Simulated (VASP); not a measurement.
# InAs (F-43m) in VASP: further runs

The runs below take InAs through single point, with r2SCAN0, PBE.

Program: VASP 6.6.1. These are calculated values, not measurements. Logs are shortened: lines on timing, memory, paths and dates and some standing lists are left out, and cuts for length are marked.

**Experimental background.**

A printed reference work, data compilation reports, for a bulk crystal of InAs at 4.2 K: band gap 0.418 eV (direct).

The runs below are set against these values where they give the same quantity.

### 1 Starting point

Symmetry: F-43m, No. 216, cubic system. Conventional cell: a = 6.036 Å, b = 6.036 Å, c = 6.036 Å, α = 90.00°, β = 90.00°, γ = 90.00°. In (site symmetry -43m) has 4 As at 2.61 Å as nearest neighbours. Around As (site symmetry -43m) lie 4 In at 2.61 Å.

### 2 Single point, r2SCAN0 (supercell [3, 3, 2], atoms moved at random, drawn with an rms of 0.05 Å)

POSCAR

```
InAs
1.0
    0.0000000000      9.0540000000      9.0540000000
    9.0540000000      0.0000000000      9.0540000000
    6.0360000000      6.0360000000      0.0000000000
In As
18 18
Direct
    0.0013360000     -0.0002410000      0.0020790000
    0.0043980000     -0.0029190000      0.4979020000
    0.0024560000      0.3320850000     -0.0007960000
    0.0004660000      0.3346790000      0.4994430000
    0.0001510000      0.6649180000     -0.0010370000
   -0.0014110000      0.6671080000      0.5023140000
    0.3342160000     -0.0008560000     -0.0026020000
    0.3376020000     -0.0009330000      0.5000290000
    0.3344060000      0.3316820000     -0.0109980000
    0.3347470000      0.3326400000      0.4989420000
    0.3273570000      0.6713920000      0.0034380000
    0.3321190000      0.6700780000      0.5050360000
    0.6650650000      0.0021560000     -0.0057890000
    0.6633210000      0.0010820000      0.4989190000
    0.6650580000      0.3346160000     -0.0022830000
    0.6657290000      0.3325940000      0.5015840000
    0.6676910000      0.6667050000      0.0028930000
    0.6684040000      0.6632680000      0.5010310000
    0.2482830000      0.2547470000      0.3722490000
    0.2474440000      0.2515160000      0.8726270000
    0.2487350000      0.5813440000      0.3782530000
    0.2513920000      0.5803950000      0.8739040000
    0.2481370000      0.9130670000      0.3815700000
    0.2511150000      0.9145660000      0.8794150000
    0.5863430000      0.2478300000      0.3742250000
    0.5788220000      0.2496010000      0.8800510000
    0.5840610000      0.5851740000      0.3716920000
    0.5783310000      0.5843760000      0.8743980000
    0.5819350000      0.9159440000      0.3804770000
    0.5848490000      0.9167030000      0.8749410000
    0.9154830000      0.2508700000      0.3780510000
    0.9151160000      0.2440930000      0.8825740000
    0.9145900000      0.5806880000      0.3782800000
    0.9164650000      0.5863930000      0.8720650000
    0.9200030000      0.9173690000      0.3733220000
    0.9120730000      0.9162430000      0.8775390000
```

INCAR.step1

```
PREC = Accurate
ENCUT = 450
EDIFF = 1E-5
ISMEAR = 0
SIGMA = 0.05
LREAL = Auto
LASPH = T
NELM = 100
ALGO = Normal
ISIF = 2
LWAVE = T
NBANDS = 186
NSIM = 16
GGA = PE
LUSENCCL = F
```

INCAR.step2

```
PREC = Accurate
ENCUT = 450
EDIFF = 1E-5
ISMEAR = 0
SIGMA = 0.05
LREAL = Auto
LASPH = T
NELM = 100
ALGO = Normal
ISIF = 2
LWAVE = F
LCHARG = F
METAGGA = R2SCAN
LHFCALC = T
AEXX = 0.25
LMIXTAU = T
PRECFOCK = Fast
HFRCUT = -1
NBANDS = 186
NSIM = 16
ISTART = 1
LUSENCCL = F
```

KPOINTS

```
Automatic mesh
0
Gamma
  1 1 1
```

Potentials or basis: VASP PAW PBE potentials, release 64 (In_d, As).

Started as:

```console
cat potpaw_PBE.64/In_d/POTCAR potpaw_PBE.64/As/POTCAR > POTCAR
cp INCAR.step1 INCAR
mpirun -np 1 vasp_gam > vasp.out
cp INCAR.step2 INCAR
mpirun -np 1 vasp_gam > vasp.out
```

OUTCAR:

```text
PREC = Accurate
   ENCUT = 450
   EDIFF = 1E-5
   ISMEAR = 0
   LREAL = Auto
   LASPH = T
   NELM = 100
   ISIF = 2
   METAGGA = R2SCAN
   LHFCALC = T
   AEXX = 0.25
   PRECFOCK = Fast
   ISTART = 1

 ion  position               nearest neighbor table
   1  0.001  1.000  0.002-  32 2.55  35 2.59  24 2.61  36 2.67
   2  0.004  0.997  0.498-  23 2.55  35 2.58  36 2.65  31 2.65
   3  0.002  0.332  0.999-  20 2.56  31 2.64  32 2.65  34 2.66
   4  0.000  0.335  0.499-  33 2.57  19 2.59  31 2.61  32 2.67
   5  0.000  0.665  0.999-  34 2.58  22 2.63  36 2.63  33 2.64
   6  0.999  0.667  0.502-  34 2.58  21 2.62  35 2.62  33 2.65
[... 28 lines left out ...]
  35  0.920  0.917  0.373-   2 2.58   1 2.59   6 2.62  14 2.68
  36  0.912  0.916  0.878-  13 2.58   5 2.63   2 2.65   1 2.67

  LATTYP: Found a base centered monoclinic cell.
 ALAT       =    18.6042014610
 B/A-ratio  =     0.6882472016
 C/A-ratio  =     0.4588314677
 COS(beta)  =    -0.2294157339

  Lattice vectors:

 A1 = (  -6.0360000000,   3.0180000000,   9.0540000000)
 A2 = (   3.0180000000,  -6.0360000000,   9.0540000000)
 A3 = (   6.0360000000,   6.0360000000,   0.0000000000)

Analysis of symmetry for initial positions (statically):
=====================================================================
 Subroutine PRICEL returns:
 Original cell was already a primitive cell.

 Routine SETGRP: Setting up the symmetry group for a
 base centered monoclinic supercell.

 Subroutine GETGRP returns: Found  1 space group operations
 (whereof  1 operations were pure point group operations)
 out of a pool of  4 trial point group operations.

The static configuration has the point symmetry C_1 .

Analysis of symmetry for dynamics (positions and initial velocities):
=====================================================================
 Subroutine PRICEL returns:
 Original cell was already a primitive cell.

 Routine SETGRP: Setting up the symmetry group for a
 base centered monoclinic supercell.

 Subroutine GETGRP returns: Found  1 space group operations
 (whereof  1 operations were pure point group operations)
 out of a pool of  4 trial point group operations.

The dynamic configuration has the point symmetry C_1 .

 Subroutine INISYM returns: Found  1 space group operations
 (whereof  1 operations are pure point group operations),
 and found     1 'primitive' translations

----------------------------------------------------------------------------------------

                                     Primitive cell

  volume of cell :     989.6012

  direct lattice vectors                    reciprocal lattice vectors
     0.000000000  9.054000000  9.054000000    -0.055224210  0.055224210  0.055224210
     9.054000000  0.000000000  9.054000000     0.055224210 -0.055224210  0.055224210
     6.036000000  6.036000000  0.000000000     0.082836315  0.082836315 -0.082836315

  length of vectors
    12.804289594 12.804289594  8.536193062     0.095651138  0.095651138  0.143476707

  position of ions in fractional coordinates (direct lattice)
     0.001336000  0.999759000  0.002079000
     0.004398000  0.997081000  0.497902000
     0.002456000  0.332085000  0.999204000
     0.000466000  0.334679000  0.499443000
     0.000151000  0.664918000  0.998963000
     0.998589000  0.667108000  0.502314000
[... 28 lines left out ...]
     0.920003000  0.917369000  0.373322000
     0.912073000  0.916243000  0.877539000

  ion indices of the primitive-cell ions
   primitive index   ion index
                 1           1
                 2           2
                 3           3
                 4           4
                 5           5
                 6           6
[... 28 lines left out ...]
                35          35
                36          36

----------------------------------------------------------------------------------------

 KPOINTS: Automatic mesh

Automatic generation of k-mesh.
 Grid dimensions read from file:
 generate k-points for:    1    1    1

 Generating k-lattice:

  Cartesian coordinates                     Fractional coordinates (reciprocal lattice)
    -0.055224210  0.055224210  0.055224210     1.000000000  0.000000000  0.000000000
     0.055224210 -0.055224210  0.055224210     0.000000000  1.000000000  0.000000000
     0.082836315  0.082836315 -0.082836315     0.000000000  0.000000000  1.000000000

  Length of vectors
     0.095651138  0.095651138  0.143476707

  Shift w.r.t. Gamma in fractional coordinates (k-lattice)
     0.000000000  0.000000000  0.000000000

 Subroutine IBZKPT returns following result:
 ===========================================

 Found      1 irreducible k-points:

 Following reciprocal coordinates:
            Coordinates               Weight
  0.000000  0.000000  0.000000      1.000000
   k-points           NKPTS =      1   k-points in BZ     NKDIM =      1   number of bands    NBANDS=    186
   number of dos      NEDOS =    301   number of ions     NIONS =     36
   total plane-waves  NPLWV = 486000
   dimension x,y,z NGX =    90 NGY =   90 NGZ =   60
   dimension x,y,z NGXF=   180 NGYF=  180 NGZF=  120
   ions per type =              18  18
   NGX,Y,Z   is equivalent  to a cutoff of  11.69, 11.69, 11.69 a.u.
   NGXF,Y,Z  is equivalent  to a cutoff of  23.37, 23.37, 23.37 a.u.
 SYSTEM =  unknown system
   PREC   = accura    normal or accurate (medium, high low for compatibility)
   ISTART =      1    job   : 0-new  1-cont  2-samecut
   ICHARG =      0    charge: 1-file 2-atom 10-const
   ISPIN  =      1    spin polarized calculation?
   LNONCOLLINEAR =      F non collinear calculations
   LSORBIT =      F    spin-orbit coupling
   LASPH  =      T    aspherical Exc in radial PAW
   ENCUT  =  450.0 eV  33.07 Ry    5.75 a.u.  22.15 22.15 14.76*2*pi/ulx,y,z
   NELM   =    100;   NELMIN=  2; NELMDL=  0     # of ELM steps
   EDIFF  = 0.1E-04   stopping-criterion for ELM
   LREAL  =      T    real-space projection
   EDIFFG = 0.1E-03   stopping-criterion for IOM
   NSW    =      0    number of steps for IOM
   IBRION =     -1    ionic relax: 0-MD 1-quasi-New 2-CG
   NFREE  =      0    steps in history (QN), initial steepest desc. (CG)
   ISIF   =      2    stress and relaxation
   ISYM   =      3    0-nonsym 1-usesym 2-fastsym
   POTIM  = 0.5000    time-step for ionic-motion
   TEBEG  =    0.0;   TEEND  =   0.0 temperature during run
   PSTRESS=    0.0 pullay stress
   NELECT =     324.0000    total number of electrons
   NUPDOWN=      -1.0000    fix difference up-down
   EMIN   =  10.00;   EMAX   =-10.00  energy-range for DOS
   EFERMI =   0.00;   METHOD = LEGACY
   ISMEAR =     0;   SIGMA  =   0.05  broadening in eV -4-tet -1-fermi 0-gaus
   EFERMI_NEDOS =   21; number of points for ismear=-14 and -15
   IALGO  =     38    algorithm
   IMIX   =      1    mixing-type and parameters
     AMIX     =   0.40;   BMIX     =  1.00
     AMIX_MAG =   1.60;   BMIX_MAG =  1.00
  volume/ion in A,a.u.               =      27.49       185.50
  Fermi-wavevector in a.u.,A,eV,Ry     =   1.128331  2.132236 17.321990  1.273130
  Thomas-Fermi vector in A             =   2.265020
   LORBIT       =      0    0 simple, 1 ext, 2 COOP (PROOUT), +10 PAW based schemes
   METAGGA = R2SCAN    functional components
   LHFCALC =     T    Hartree Fock is set to
   PRECFOCK=fast      Normal, Fast or Accurate (Low or Medium for compatibility)
   ENCUT4O =  -1.0   cutoff for four orbital integrals eV
   NKREDX  =     1    reduce k-point grid by
   NKREDY  =     1    reduce k-point grid by
   NKREDZ  =     1    reduce k-point grid by
   AEXX    =    0.2500 exact exchange contribution
   HFSCREEN=    0.0000 screening length (either q_TF or 0.3 A-1)
   HFSCREENC=   0.0000 screening length for correlation (either q_TF or 0.3 A-1)
   ENCUTFOCK=  -1.0 apply spherical cutoff to Coloumb kernel
   IVDW    =     0    specifies the selected vdW correction
   LEPSILON=     F    determine dielectric tensor
   LRPA    =     F    only Hartree local field effects (RPA)
 non-spin polarized calculation
 Gauss-broadening in eV      SIGMA  =   0.05
  energy-cutoff  :      450.00
  volume of cell :      989.60
 maximum number of plane-waves:     10748
 NGX is ok and might be reduce to    90
  NGX = 48; NGY = 48; NGZ = 30

 number of electron     324.0000001 magnetization

 Free energy of the ion-electron system (eV)
  ---------------------------------------------------
  ext. energy  EPLUGINS =         0.00000000
  ---------------------------------------------------
  free energy    TOTEN  =      -586.81821447 eV

  energy without entropy =     -586.81821447  energy(sigma->0) =     -586.81821447

 E-fermi :   4.0092     XC(G=0):  -7.5439

 val. band max:        3.7242852341   @ k =   0.0000   0.0000   0.0000
 cond. band min:       5.3573251470   @ k =   0.0000   0.0000   0.0000
 fundamental gap:      1.6330399128
 Fermi energy:         4.0092121542

 k-point     1 :       0.0000    0.0000    0.0000
  band No.  band energies     occupation
      1     -13.1117      2.00000
      2     -13.1073      2.00000
      3     -13.0960      2.00000
      4     -13.0923      2.00000
      5     -13.0644      2.00000
      6     -13.0595      2.00000
[... 166 lines left out ...]
    173       7.2392      0.00000
    174       7.2799      0.00000
 [bands above 174 left out]

------------------------ aborting loop because EDIFF is reached ----------------------------------------

  FORCE on cell =-STRESS in cart. coord.  units (eV):
  Direction    XX          YY          ZZ          XY          YZ          ZX
  --------------------------------------------------------------------------------------
  -------------------------------------------------------------------------------------
  Total        9.4595813      9.5803461     -3.1490436      4.4417706      3.5948563      2.9204376
  in kB       15.3151865     15.5107063     -5.0983430      7.1912850      5.8201195      4.7282269
  external PRESSURE =       8.5758499 kB  Pullay stress =       0.0000000 kB

 VOLUME and BASIS-vectors are now :
 -----------------------------------------------------------------------------
  energy-cutoff  :      450.00
  volume of cell :      989.60
      direct lattice vectors                 reciprocal lattice vectors
     0.000000000  9.054000000  9.054000000    -0.055224210  0.055224210  0.055224210
     9.054000000  0.000000000  9.054000000     0.055224210 -0.055224210  0.055224210
     6.036000000  6.036000000  0.000000000     0.082836315  0.082836315 -0.082836315

 POSITION                                       TOTAL-FORCE (eV/Angst)
 -----------------------------------------------------------------------------------
      9.06437      0.02464      9.06391        -0.321671     -0.071556     -0.187266
     12.03291      3.04516      9.06739         0.677097     -0.148058      0.024712
      9.03789      6.05343      3.02893         0.449674     -0.310770     -0.157071
      6.04482      3.01886      3.03440         0.103705      0.303429     -0.185804
     12.04991      6.03111      6.02153         0.277999      0.170844      0.332818
      9.07196     12.07319     15.08122        -0.173698     -0.135843      0.307331
[... 28 lines left out ...]
     10.55923     10.58308     16.63557         0.031066     -0.297348     -0.669938
     13.59249     13.55473     16.55357        -0.114040      0.305568      0.189217
 -----------------------------------------------------------------------------------
    total drift:                                0.014221     -0.014199     -0.043498

  FREE ENERGIE OF THE ION-ELECTRON SYSTEM (eV)
  ---------------------------------------------------
  free  energy   TOTEN  =      -586.8182144724 eV

  energy  without entropy=     -586.8182144724  energy(sigma->0) =     -586.81821447
```

Wall time 8.1 min (1 × NVIDIA H100 80GB with 1 thread of AMD EPYC 7R13 (Zen 3), shared host); peak memory 3.2 GiB.

These settings aren't checked as converged: the numbers below hold their error.

What came out:

```yaml
Free_energy: -586.8182 eV
Pressure: 0.9 GPa
Largest_force: 0.797 eV/Å
Band_gap_on_the_k_mesh: 1.63 eV
```

Caveat: the k mesh is coarse (spacing up to 0.90 Å⁻¹), so the values aren't converged, least of all with exact exchange; the PAW data sets were made with another functional, which shifts forces and pressure a little; spin-orbit coupling is left out, which moves the levels of the heavy elements; an odd mesh through Γ misses points on the zone boundary, where band edges often lie.

[end of part 1 of 2]
